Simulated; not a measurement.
# Searching the electronic states of NaRhO2

How much does the result for NaRhO2 depend on the starting moments? The same cell is run from several starts. NaRhO2 is taken in its deposited structure (space group R-3m, primitive cell doubled), 8 atoms in the cell. Source: COD entry 1540092, which need not be the ambient phase.

Computed with an electronic-structure code (DFT r2SCAN, PAW, plane waves, scalar-relativistic, unless a step's input says otherwise).

**1. The structure to begin with**

The structure is trigonal, space group R-3m (No. 166). Conventional cell: a = 3.097 Å, b = 3.097 Å, c = 15.527 Å, α = 90.00°, β = 90.00°, γ = 120.00°. Na (site symmetry -3m) is surrounded by 6 O at 2.36 Å. O (site symmetry 3m) has 3 Rh at 2.07 Å and 3 Na at 2.36 Å as nearest neighbours. Rh (site symmetry -3m) has 6 O at 2.07 Å as nearest neighbours.

Structure file:

```
CELL_PARAMETERS angstrom
-1.54855 0.89406 -10.35166
1.54855 -0.89406 -5.17583
-1.54855 -2.68217 0.00000
ATOMIC_POSITIONS crystal
Na 0.00000 0.00000 0.00000
Na 0.50000 0.00000 0.50000
O 0.76600 0.76600 0.00000
O 0.26600 0.76600 0.50000
O 0.73400 0.23400 0.50000
O 0.23400 0.23400 0.00000
Rh 0.00000 0.50000 0.50000
Rh 0.50000 0.50000 0.00000
```

In tables a label like Rh8 counts atoms in the order of input.yaml; a structure file may count by element.

The first starts: parallel moments, plain SCF; opposed moments +-, plain SCF; no spin polarisation; spin on, no moments given (the program may seed its own), plain SCF. Further starts follow from what these give.

“Plain SCF” means no search for lower states. 

Moments by site are taken inside atomic spheres; the rest lies between them.

**2. Parallel moments, plain SCF**

input.yaml

```yaml
crystal:
  lattice:
    - [-1.54855059, 0.8940561, -10.35166]
    - [1.54855059, -0.8940561, -5.17583]
    - [-1.54855059, -2.6821683, 0.0]
  atoms:
    - { symbol: Na, position: [0.0, 0.0, 0.0] }
    - { symbol: Na, position: [0.5, 0.0, 0.5] }
    - { symbol: O, position: [0.766, 0.766, 0.0] }
    - { symbol: O, position: [0.266, 0.766, 0.5] }
    - { symbol: O, position: [0.734, 0.234, 0.5] }
    - { symbol: O, position: [0.234, 0.234, 0.0] }
    - { symbol: Rh, position: [0.0, 0.5, 0.5], spin: 1.0 }
    - { symbol: Rh, position: [0.5, 0.5, 0.0], spin: 1.0 }
magnetization:
  spin_polarized: true
hamiltonian:
  xc: r2scan
  pseudopotentials: { kind: paw }
basis:
  ecutwfc: 500
kpoints:
  mp_grid: { grid: [3, 5, 5] }
scf:
  occupations: { method: fermi_dirac, width: 0.1 }
  lower_state_search: "off"
output:
  forces: true
  stress: true
  write_density: true
  write_potential: true
  elf: true
  volumetric_format: npy
```

Launch:

```
> dft run input.yaml --threads 2 --pin off --max-ram 5120MiB --backend cpu --events-out ev --progress --plain --runs-dir out
```

Standard output, shortened:

```text
[...]
Pseudopotentials: kind: paw
Pseudopotential: Na, paw, valence charge 9, recommended cutoff 500 eV (meta_gga), Na.paw
Pseudopotential: O, paw, valence charge 6, recommended cutoff 500 eV (meta_gga), O.paw
Pseudopotential: Rh, paw, valence charge 17, recommended cutoff 500 eV (meta_gga), Rh.paw
Functional definition: r2SCAN
[...]
Crystal: 8 atoms, lattice volume = 85.991 Å³
Basis set: ecut = 500 eV, 2183 PW (Γ), exchange–correlation on 320×160×96 points (64 copies of the dense FFT grid, shifted against one another)
Bands: 47, of which v1, the nominal top of the filled ones, is band 38 counted from 1 (37 counted from 0)
Symmetry: 8 space group operations
Space group: R-3m (ITA 166), of the structure as read, at distance tolerance 4.4e-5 Å
Magnetic group: BNS 166.97 (UNI 1327), of the structure as read, at distance tolerance 4.4e-5 Å
k-points: 24 of 75
[...]
Starting moments: Σ|m| = 2 μB on 2 of 8 sites
[...]
SCF iter   1: F=-18071.366041 eV  HF=-18086.295734 eV  |F-HF|=1.49e1  |Δ(HF+E_count)|=         —  Δρ=1.01e-1 (↑1.01e-1 ↓7.83e-2)  dr2=1.98e1  dr2_τ=2.98e-1  dr2_m=9.08e-1  M=0.166 μB ∫|m|=0.489 μB  β_m=0.30  ethr=3.10e-3  ⟨swp⟩=5.6  Hψ=8001  notcnv=0  defer=1
[...]
spin=Collinear: Kerker preconditioning applied to the charge; magnetization (m = ρ↑ − ρ↓) channel mixes plain (no charge-response kernel on spin).
[...]
spin=Collinear: Resta preconditioning applied to the charge; magnetization (m = ρ↑ − ρ↓) channel mixes plain (no charge-response kernel on spin).
[...]
WARN: the starting moments were not kept: the SCF closed with an absolute magnetisation of 8.5e-6 μB, where they sum to 2 μB in size (2 sites). That is at most 0.1 of that sum. Measured as dr2_m measures the in/out step, that magnetisation stands 8.6e-12 eV from none, at or under the [...]
this state was not tested for a lower state beside it, because the mixer in use, unlike msr1, does not test its closes by its own steps (another_mixer; see scf.mixing.algorithm and scf.lower_state_search)
SCF converged after 17 iterations
Magnetization: -0.0000 μB (38.0000 up, 38.0000 down)
Absolute magnetization: 0.0000 μB (∫|ρ↑−ρ↓|, with the PAW one-centre terms)
Spin contamination: 0.0000 ħ² per cell (⟨S²⟩ above its minimum at these occupations)
[...]
Free energy (F): -18082.502542 eV
[...]
E sigma→0 (E₀):  -18082.502490 eV
Entropy (-TS):   -0.000105 eV (-0.013 meV/atom)
Fermi energy:    12.249089 eV
[...]
--- Forces (eV/Å), atoms counted from 1 ---
  atom   1  Na     0.00000000     0.00000000     0.00000000
  atom   2  Na     0.00000000     0.00000000     0.00000000
  atom   3  O     -0.00032318     0.00018659    -0.06224756
  atom   4  O     -0.00032318     0.00018659    -0.06224756
  atom   5  O      0.00032318    -0.00018659     0.06224756
  atom   6  O      0.00032318    -0.00018659     0.06224756
  atom   7  Rh     0.00000000    -0.00000000    -0.00000000
  atom   8  Rh     0.00000000     0.00000000    -0.00000000
[...]
--- Stress (GPa, compression-positive) ---
        1.066280       0.013424      -0.001319
        0.013424       1.081780       0.000762
       -0.001314       0.000759      -1.601997
  P = ⅓ Tr σ = 0.1820 GPa (1.820 kbar)
--- Band table (eV; the first three rows and the last of 48) ---
[...]
```

Wall time 49 s (2 threads of Intel Xeon Platinum 8375C at 2.90GHz (Ice Lake), shared host); peak memory 0.9 GiB.

Result: non-magnetic, a gap of 1.79 eV on the k-mesh.

Density in a lattice plane of the grid's cell (edges 10.50 and 5.48 Å, at 0.000 of the third edge), which holds Na and O and Rh.

Ten even steps from ' ' (0.03 e/Å³) to '@' (20.75 e/Å³):
```
..**::                          ..::..          
    ..                            ..--..        
                  ::::..            ..--..      
                    --++--              ....    
                      ==##==                    
      ....              --++--                  
        ..--..            ..::::                
          ..--..                            ..  
..          ..::..                          ::**
@@--                                          --
```
Columns run along the first of these edges and rows up along the second, over one cell in 24 and 10 even steps from the bottom left corner. Atoms in the plane (fractional): Na at (0.00, 0.00), O at (0.77, 0.77), O at (0.23, 0.23), Rh at (0.50, 0.50).

ELF in the same plane.

Ten even steps from '0' (0.01) to '9' (0.85):
```
746200122563003998940001
047600136311100399486000
100320014874310039958610
145200001588862002798950
038982000269996200028983
105989720026888510000254
101685993001347841002300
000068499300111363100674
710004989930036522100264
162000179971017997100026
```
Columns run along the first of these edges and rows up along the second, over one cell in 24 and 10 even steps from the bottom left corner. Atoms in the plane (fractional): Na at (0.00, 0.00), O at (0.77, 0.77), O at (0.23, 0.23), Rh at (0.50, 0.50).

Both are smooth fields of the valence electrons: close to the nuclei they are not physical.

Outside the cores ELF peaks at 0.88 beside O, off the lines to its neighbours, 0.7 Å from O; 0.84 in the shell around O, 0.7 Å from O; 0.83 on the O–Rh line, 0.7 Å from O.

**3. Opposed moments +-, plain SCF**

input.yaml: that of step 2 with these lines changed.

```diff
@@ -13,3 +13,3 @@
     - { symbol: Rh, position: [0.0, 0.5, 0.5], spin: 1.0 }
-    - { symbol: Rh, position: [0.5, 0.5, 0.0], spin: 1.0 }
+    - { symbol: Rh, position: [0.5, 0.5, 0.0], spin: -1.0 }
 magnetization:
@@ -29,5 +29 @@
   stress: true
-  write_density: true
-  write_potential: true
-  elf: true
-  volumetric_format: npy
```

Launch:

```
> dft run input.yaml --threads 2 --pin off --max-ram 5120MiB --backend cpu --events-out ev --progress --plain --runs-dir out
```

Standard output, shortened:

```text
[... 14 lines as in an earlier run ...]
Symmetry: 4 space group operations
Space group: P2/m (ITA 10), of the structure as read, at distance tolerance 4.4e-5 Å
Magnetic group: BNS 10.49 (UNI 56), of the structure as read, at distance tolerance 4.4e-5 Å
[... 12 lines as in an earlier run ...]
Starting moments: Σ|m| = 2 μB on 2 of 8 sites
Starting magnetic order: antiferromagnet; a translation exchanges its spin sublattices: spin-degenerate at every k-point
[... 2 lines as in an earlier run ...]
spin-down is spin-up translated by (0.5, 0, 0.5): one eigenproblem is solved per k-point and the antiferromagnetic symmetry of the starting moments is kept exactly by this SCF (crystal.symmetry.spin_inversion_symmetry: false solves both channels; [...]
SCF iter   1: F=-18071.566743 eV  HF=-18086.320995 eV  |F-HF|=1.48e1  |Δ(HF+E_count)|=         —  Δρ=8.96e-2 (↑8.96e-2 ↓8.96e-2)  dr2=1.96e1  dr2_τ=2.89e-1  dr2_m=8.23e-1  M=0.000 μB ∫|m|=0.507 μB  β_m=0.30  ethr=3.10e-3  ⟨swp⟩=5.6  Hψ=4022  notcnv=0  defer=1
[...]
SCF iter  19: F=-18082.502542 eV  HF=-18082.502542 eV  |F-HF|=1.46e-11  |Δ(HF+E_count)|=  1.82e-10  Δρ=1.23e-7 (↑1.23e-7 ↓1.23e-7)  dr2=1.29e-12  dr2_τ=2.25e-13  dr2_m=1.08e-11  M=0.000 μB ∫|m|=0.000 μB  ethr=1.00e-12  ⟨swp⟩=1.0  Hψ=3203  notcnv=0
WARN: the starting moments were not kept: the SCF closed with an absolute magnetisation of 7.5e-6 μB, where they sum to 2 μB in size (2 sites). That is at most 0.1 of that sum. Measured as dr2_m measures the in/out step, that magnetisation stands 1.7e-11 eV from none, at or under the [...]
[... 1 line as in an earlier run ...]
SCF converged after 19 iterations
Magnetization: 0.0000 μB (38.0000 up, 38.0000 down)
Absolute magnetization: 0.0000 μB (∫|ρ↑−ρ↓|, with the PAW one-centre terms)
Spin contamination: 0.0000 ħ² per cell (⟨S²⟩ above its minimum at these occupations)
[...]
Free energy (F): -18082.502542 eV
[...]
E sigma→0 (E₀):  -18082.502490 eV
Entropy (-TS):   -0.000105 eV (-0.013 meV/atom)
Fermi energy:    12.249090 eV
[... 32 lines left out: energy terms, forces, stress ...]
```

Run time: 35 s. Hardware: 2 threads of Intel Xeon Platinum 8375C at 2.90GHz (Ice Lake), shared host; peak memory 0.9 GiB.

This is the state of step 2 again (non-magnetic), after 19 iterations.

**4. No spin polarisation**

input.yaml: that of step 3 with these lines changed.

```diff
@@ -12,6 +12,4 @@
     - { symbol: O, position: [0.234, 0.234, 0.0] }
-    - { symbol: Rh, position: [0.0, 0.5, 0.5], spin: 1.0 }
-    - { symbol: Rh, position: [0.5, 0.5, 0.0], spin: -1.0 }
-magnetization:
-  spin_polarized: true
+    - { symbol: Rh, position: [0.0, 0.5, 0.5] }
+    - { symbol: Rh, position: [0.5, 0.5, 0.0] }
 hamiltonian:
```

Launch:

```
> dft run input.yaml --threads 2 --pin off --max-ram 5120MiB --backend cpu --events-out ev --progress --plain --runs-dir out
```

Standard output, shortened:

```text
[... 13 lines as in an earlier run ...]
Bands: 46, of which v1, the nominal top of the filled ones, is band 38 counted from 1 (37 counted from 0)
[... 13 lines as in an earlier run ...]
[...]
[... 2 lines as in an earlier run ...]
SCF iter   1: F=-18082.376982 eV  HF=-18082.345828 eV  |F-HF|=3.12e-2  |Δ(HF+E_count)|=         —  Δρ=1.75e-2  dr2=2.02e-1  dr2_τ=5.09e-1  ethr=1.77e-3  ⟨swp⟩=5.4  Hψ=4001  notcnv=0
[...]
SCF iter   7: F=-18082.502542 eV  HF=-18082.502542 eV  |F-HF|=2.80e-9  |Δ(HF+E_count)|=   3.04e-7  Δρ=7.52e-6  dr2=3.98e-8  dr2_τ=4.19e-9  ethr=1.32e-10  ⟨swp⟩=3.0  Hψ=4513  notcnv=0
[...]
SCF converged after 7 iterations
Free energy (F): -18082.502542 eV
[...]
E sigma→0 (E₀):  -18082.502490 eV
Entropy (-TS):   -0.000105 eV (-0.013 meV/atom)
Fermi energy:    12.249073 eV
[... 32 lines left out: energy terms, forces, stress ...]
```

Run time: 11 s. Hardware: 2 threads of Intel Xeon Platinum 8375C at 2.90GHz (Ice Lake), shared host; peak memory 0.81 GiB.

This is the state of step 2 again (non-magnetic), after 7 iterations.

**5. Spin on, no moments given (the program may seed its own), plain SCF**

input.yaml: that of step 4 with these lines changed.

```diff
@@ -27 +27,3 @@
   stress: true
+magnetization:
+  spin_polarized: true
```

Launch:

```
> dft run input.yaml --threads 2 --pin off --max-ram 5120MiB --backend cpu --events-out ev --progress --plain --runs-dir out
```

Standard output, shortened:

```text
band count auto-derived: 49 (N_el = 76.0; filled up to band 38; 46 by the electrons, moments and atoms)
[... 13 lines as in an earlier run ...]
Bands: 49, of which v1, the nominal top of the filled ones, is band 38 counted from 1 (37 counted from 0)
[... 13 lines as in an earlier run ...]
[...]
[... 2 lines as in an earlier run ...]
SCF iter   1: F=-18076.859008 eV  HF=-18084.704094 eV  |F-HF|=7.85e0  |Δ(HF+E_count)|=         —  Δρ=7.63e-2 (↑7.63e-2 ↓7.63e-2)  dr2=1.18e1  dr2_τ=1.55e-1  dr2_m=0.00e0  M=0.000 μB ∫|m|=0.000 μB  β_m=0.30  ethr=3.10e-3  ⟨swp⟩=5.5  Hψ=4190  notcnv=0  defer=9
[...]
[... 1 line as in an earlier run ...]
[...]
SCF iter  12: F=-18082.502542 eV  HF=-18082.502542 eV  |F-HF|=1.03e-8  |Δ(HF+E_count)|=   3.56e-7  Δρ=2.61e-6 (↑2.61e-6 ↓2.61e-6)  dr2=1.46e-8  dr2_τ=4.70e-10  dr2_m=0.00e0  M=0.000 μB ∫|m|=0.000 μB  ethr=1.32e-10  ⟨swp⟩=2.8  Hψ=3745  notcnv=0
[...]
this state was not tested for a lower state beside it, because too few of the mixer's solves of this state at the end of the SCF gave a reading for the test (the SCF was short, the solves that were read can be of a state that the SCF has left, the mixer's history had been emptied shortly [...]
SCF converged after 12 iterations
Magnetization: 0.0000 μB (38.0000 up, 38.0000 down)
Absolute magnetization: 0.0000 μB (∫|ρ↑−ρ↓|)
Spin contamination: 0.0000 ħ² per cell (⟨S²⟩ above its minimum at these occupations)
Per-site moments (μB) at R_I (Å): [(0.0, 0.9740884032373281), (0.0, 0.9740884032373281), (0.0, 0.8544280508612805), (0.0, 0.8544280508612806), (0.0, 0.8544280508612805), (0.0, 0.8544280508612806), (0.0, 0.8544280508612805), (0.0, 0.8544280508612805)]
Free energy (F): -18082.502542 eV
[...]
E sigma→0 (E₀):  -18082.502490 eV
Entropy (-TS):   -0.000105 eV (-0.013 meV/atom)
Fermi energy:    12.249087 eV
[... 32 lines left out: energy terms, forces, stress ...]
```

Run time: 22 s. Hardware: 2 threads of Intel Xeon Platinum 8375C at 2.90GHz (Ice Lake), shared host; peak memory 0.88 GiB.

This is the state of step 2 again (non-magnetic), after 12 iterations.

**6. Parallel moments scaled by 1.5, plain SCF**

input.yaml: that of step 5 with these lines changed.

```diff
@@ -12,4 +12,6 @@
     - { symbol: O, position: [0.234, 0.234, 0.0] }
-    - { symbol: Rh, position: [0.0, 0.5, 0.5] }
-    - { symbol: Rh, position: [0.5, 0.5, 0.0] }
+    - { symbol: Rh, position: [0.0, 0.5, 0.5], spin: 1.5 }
+    - { symbol: Rh, position: [0.5, 0.5, 0.0], spin: 1.5 }
+magnetization:
+  spin_polarized: true
 hamiltonian:
@@ -27,3 +29 @@
   stress: true
-magnetization:
-  spin_polarized: true
```

Launch:

```
> dft run input.yaml --threads 2 --pin off --max-ram 5120MiB --backend cpu --events-out ev --progress --plain --runs-dir out
```

Standard output, shortened:

```text
[... 13 lines as in an earlier run ...]
Bands: 48, of which v1, the nominal top of the filled ones, is band 38 counted from 1 (37 counted from 0)
[... 15 lines as in an earlier run ...]
Starting moments: Σ|m| = 3 μB on 2 of 8 sites
[... 2 lines as in an earlier run ...]
SCF iter   1: F=-18070.536663 eV  HF=-18085.868146 eV  |F-HF|=1.53e1  |Δ(HF+E_count)|=         —  Δρ=1.11e-1 (↑1.11e-1 ↓7.91e-2)  dr2=2.04e1  dr2_τ=3.78e-1  dr2_m=1.87e0  M=0.405 μB ∫|m|=0.819 μB  β_m=0.30  ethr=3.10e-3  ⟨swp⟩=5.8  Hψ=8258  notcnv=0
[...]
[... 1 line as in an earlier run ...]
[...]
[... 1 line as in an earlier run ...]
[...]
spin-set hold released at iteration 7 (site moments contracting): the magnetisation degrees of freedom join the quasi-Newton model from the next iteration; the mixer history was flushed
[...]
SCF iter  17: F=-18082.502542 eV  HF=-18082.502542 eV  |F-HF|=9.09e-11  |Δ(HF+E_count)|=  4.18e-10  Δρ=3.76e-7 (↑2.72e-7 ↓3.76e-7)  dr2=7.31e-11  dr2_τ=2.76e-12  dr2_m=3.21e-11  M=-0.000 μB ∫|m|=0.000 μB  ethr=1.00e-12  ⟨swp⟩=1.0  Hψ=6495  notcnv=0
WARN: the starting moments were not kept: the SCF closed with an absolute magnetisation of 8.1e-6 μB, where they sum to 3 μB in size (2 sites). That is at most 0.1 of that sum. Measured as dr2_m measures the in/out step, that magnetisation stands 7.1e-12 eV from none, at or under the [...]
[... 1 line as in an earlier run ...]
SCF converged after 17 iterations
Magnetization: -0.0000 μB (38.0000 up, 38.0000 down)
Absolute magnetization: 0.0000 μB (∫|ρ↑−ρ↓|, with the PAW one-centre terms)
Spin contamination: 0.0000 ħ² per cell (⟨S²⟩ above its minimum at these occupations)
[...]
Free energy (F): -18082.502542 eV
[...]
E sigma→0 (E₀):  -18082.502490 eV
Entropy (-TS):   -0.000105 eV (-0.013 meV/atom)
Fermi energy:    12.249088 eV
[... 32 lines left out: energy terms, forces, stress ...]
```

Run time: 32 s. Hardware: 2 threads of Intel Xeon Platinum 8375C at 2.90GHz (Ice Lake), shared host; peak memory 0.91 GiB.

This is the state of step 2 again (non-magnetic), after 17 iterations.

**7. All ends together**

| step | iterations | state | moments of Rh7 Rh8 (μB) | total (μB) | gap (eV) | pressure (GPa) | above lowest (meV/atom) |
| --- | --- | --- | --- | --- | --- | --- | --- |
| 2 | 17 | 1 | 0.00 0.00 | 0.00 | 1.79 | 0.2 | 0.0 |
| 3 | 19 | 1 | 0.00 0.00 | 0.00 | 1.79 | 0.2 | 0.0 |
| 4 | 7 | 1 | 0.00 0.00 | 0.00 | 1.79 | 0.2 | 0.0 |
| 5 | 12 | 1 | 0.00 0.00 | 0.00 | 1.79 | 0.2 | 0.0 |
| 6 | 17 | 1 | 0.00 0.00 | 0.00 | 1.79 | 0.2 | 0.0 |

States are numbered from the lowest. Starts by step: 2 parallel moments, plain SCF; 3 opposed moments +-, plain SCF; 4 no spin polarisation; 5 spin on, no moments given (the program may seed its own), plain SCF; 6 parallel moments scaled by 1.5, plain SCF.

The 5 runs of this session took 2.5 min in all, from 11 s to 49 s each.

Decimal logarithm of the largest residual (eV) by iteration, counted through all cycles of a run:

| iteration | step 2 | step 3 | step 4 | step 5 | step 6 |
| --- | --- | --- | --- | --- | --- |
| 1 | 1.3 | 1.3 | -0.3 | 1.1 | 1.3 |
| 2 | 1.0 | 0.8 | -1.8 | 0.7 | 1.0 |
| 3 | 0.3 | 0.1 | -2.3 | 0.5 | 0.3 |
| 4 | -0.6 | -0.8 | -3.2 | 0.4 | -0.4 |
| 5 | -0.9 | -1.1 | -4.5 | -0.1 | -0.7 |
| 6 | -1.3 | -1.3 | -5.8 | -0.8 | -1.0 |
| 8 | -1.8 | -1.8 | - | -3.4 | -1.5 |
| 9 | -3.1 | -3.0 | - | -5.1 | -2.9 |
| 11 | -4.0 | -4.0 | - | -5.5 | -4.4 |
| 12 | -5.3 | -6.1 | - | -7.8 | -5.4 |
| 14 | -6.9 | -7.2 | - | - | -6.8 |
| 16 | -8.8 | -8.5 | - | - | -9.4 |
| 17 | -10.2 | -9.7 | - | - | -10.1 |
| 19 | - | -11.0 | - | - | - |

**8. Results**

```
         quantity                    value
  distinct states  1 from 5 converged runs
     lowest state             non-magnetic
     total moment         0.00 μB per cell
gap on the k-mesh                  1.79 eV
         pressure                  0.2 GPa
    largest force               0.062 eV/Å
```

In words: The 5 converged runs end in 1 distinct state. Spin polarisation gains nothing here: every starting moment dies out. A lower state than any found can't be excluded.
